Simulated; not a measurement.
## LiF: stiffness from a series of strains

```
CELL_PARAMETERS angstrom
0.00000 2.01400 2.01400
2.01400 0.00000 2.01400
2.01400 2.01400 0.00000
ATOMIC_POSITIONS crystal
Li 0.00000 0.00000 0.00000
F 0.50000 0.50000 0.50000
```

Atoms are numbered in the order listed.

The conventional cell has a = 4.028 Å, b = 4.028 Å, c = 4.028 Å, α = 90.00°, β = 90.00°, γ = 90.00°. Li (atom 1) is surrounded by 6 F at 2.01 Å. F (atom 2) has 6 Li at 2.01 Å as nearest neighbours.

The cell comes from COD entry 1010990, which wasn't checked; take it as a given geometry.

These are results of DFT, LDA, all-electron LAPW, scalar-relativistic, not measurements.

Sampling and basis: a Γ-centred 10×10×10 k mesh, Fermi–Dirac smearing of 0.03 eV, basis error target 1 meV/atom, no spin polarisation.

The strain is applied along the Cartesian axes of the cell as listed (γ is the engineering shear, twice εxy = εyz = εzx). Fractional coordinates are held (clamped ions).

σ is the change of stress from the unstrained cell, whose pressure is -6.39 GPa (positive in compression); in σ tension is positive, so slopes are stress–strain coefficients at that pressure.

Only quantities that a quadratic follows smoothly over the whole series are listed; rougher ones are left out.

| γ | σxy (GPa) |
| --- | --- |
| -0.0300 | -1.71 |
| -0.0200 | -1.17 |
| 0.0000 | 0.00 |
| 0.0100 | 0.62 |
| 0.0200 | 1.26 |
| 0.0300 | 1.93 |

Fit the series and read off the stiffness at zero strain.

Least-squares fits y = p0 + p1 x + p2 x² to the rows give σxy (GPa): p1 = 60.7, p2 = 120. So C44 (clamped ions) = 61 GPa.

One run, at γ = -0.0100, is withheld. Predict its row.

The fits give -0.60; the run gave -0.60.

Run times: 6 timed runs behind this (inputs of 2 atoms) took 5.7 to 13 s of wall time each (median 13 s), on one thread of Arm Neoverse N1 or Arm Neoverse V2. Launch command: `dft run input.yaml --threads 1 --pin off --max-ram 3072MiB --backend cpu --events-out ev --progress --plain --runs-dir out`. The hosts were shared with other jobs. The program was a development build.
